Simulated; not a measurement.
Input of a run:

Contents of run.py:

```python
import json

import ase.io
import numpy as np

import dft as az

atoms = ase.io.read("SiTe2.xyz")

calculation = (
    az.Crystal.from_ase(atoms)
    .calculation()
    .kpoints(8, 8, 4, shift=(0.5, 0.5, 0.5))
    .functional("blyp", dispersion="d3bj")
    .pseudopotentials(kind="nc_fr")
    .spin("noncollinear", soc=True)
    .scf(extra_bands=7)
    .mixing(algorithm="broyden", beta=0.7)
    .occupations(method="fermi_dirac", width=0.05)
    .density_of_states(energy_step=0.05, projected=False, nscf_kmesh=(12, 12, 6))
    .forces()
    .stress()
    .band_table(publish=True)
)
outcome = calculation.run(threads=2, events_out="events.jsonl")

report = outcome.report
for line in open("events.jsonl"):
    event = json.loads(line)
    if event["event"] == "scf_iter":
        d = event["data"]
        print(f"SCF {d['iter']:3d}  HF = {d['harris_foulkes_ev']:.6f} eV  dr2 = {d['dr2_ev']:.2e} eV")
    elif event["event"] in ("relax_step", "md_step"):
        d = event["data"]
        print(f"{event['event']} {d['step']:3d}  E = {d['lagrangian_ev']:.6f} eV")
np.set_printoptions(precision=5, suppress=True, linewidth=110)
print("converged:", report["converged"], "after", report["n_iterations"], "iterations")
print(f"free energy {report['free_energy_ev']:.6f} eV, Fermi level {report['fermi_energy_ev']:.4f} eV")
for key in ("band_edges_ev", "magnetization_mub", "site_moments_mub", "site_moments_nc_mub", "forces_ev_ang",
                "stress_gpa"):
    if report.get(key) is not None:
        print(key, np.array(report[key]), sep="\n")
```

File SiTe2.xyz:

```xyz
3
Lattice="3.8004703723 0.0000000000 0.0000000000 -1.9002351861 3.2913038887 0.0000000000 0.0000000000 0.0000000000 7.0790864000" Properties=species:S:1:pos:R:3 pbc="T T T"
Te     1.9002351864      1.0971012961      1.6040615139
Te    -0.0000000002      2.1942025926      5.4750248861
Si     0.0000000000      0.0000000000      0.0000000000
```

Potentials or basis: NC.

Launch:

```bash
$ python run.py
```

(1) Predict the pressure.

(2) What does it give for the largest force?

(3) What does it give for the density of states at the Fermi level?

## Answers

(1) 0.3 GPa.

(2) 0.552 eV/Å.

(3) 1.40 states/eV per cell.

Caveat: the potentials were made for another functional, which shifts forces and pressure.

The run behind this (3 atoms in its input) took 7.4 min of wall time on 2 threads of Arm Neoverse V1. The host was shared, so the time is rough. The program was a development build.
